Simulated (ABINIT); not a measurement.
The system is TaCuN2.

```xyz
4
Lattice="1.5680 0.9053 5.8127 -1.5680 0.9053 5.8127 0.0000 -1.8106 5.8127" Properties=species:S:1:pos:R:3 pbc="T T T"
Ta    0.0000    0.0000    8.7190
Cu    0.0000    0.0000    0.0000
N     0.0000    0.0000   15.3629
N     0.0000    0.0000    2.0751
```

| Item | Value |
| --- | --- |
| Program | ABINIT 10.8.3 (patched build) |
| Task | relaxation of cell and atoms |
| Functional | PBEsol |
| Potentials or basis | PseudoDojo NC SR PBEsol v0.4.1 standard |
| Cutoff | 1252 eV |
| k mesh | 6 × 6 × 6 |
| Occupations | fermi-dirac, width 0.05 eV |
| Spin | no spin polarisation |

At the start: pressure 16.7 GPa; volume 12.38 Å³/atom.

Question: How do energy, volume and symmetry change on relaxing?

Answer: Over 9 steps the energy falls by 373.3 meV/atom and the volume is 12.18 Å³/atom (-1.6 %); space group R-3m (No. 166, to 0.05 Å).

Step by step:
| step | energy change (eV) | largest force (eV/Å) | pressure (GPa) | volume (Å³) |
| --- | --- | --- | --- | --- |
| 1 | 0.0000 | 6.3337 | 16.71 | 49.51 |
| 2 | -0.8126 | 3.6541 | -3.22 | 52.07 |
| 3 | -1.2487 | 1.5848 | -8.55 | 51.90 |
| 4 | -1.4032 | 0.2362 | -4.88 | 50.26 |
| 5 | -1.4491 | 0.0612 | -2.51 | 49.60 |
| 6 | -1.4900 | 0.1315 | 1.77 | 48.43 |
| 7 | -1.4923 | 0.0785 | 0.90 | 48.57 |
| 8 | -1.4931 | 0.0034 | 0.01 | 48.71 |
| 9 | -1.4931 | 0.0004 | 0.00 | 48.72 |

Final structure:
```
CELL_PARAMETERS angstrom
1.56058 0.90100 5.77474
-1.56058 0.90100 5.77474
0.00000 -1.80200 5.77474
ATOMIC_POSITIONS crystal
Ta 0.50000 0.50000 0.50000
Cu 0.00000 0.00000 0.00000
N 0.89426 0.89426 0.89426
N 0.10574 0.10574 0.10574
```

Run time: the PBEsol cell relaxation behind this (4 atoms in its input) took 27 min (wall time) on 4 MPI ranks of Arm Neoverse V1. Launch command: `mpirun --bind-to none -np 4 abinit run.abi > log 2>&1`. The host was shared, so the time is rough.
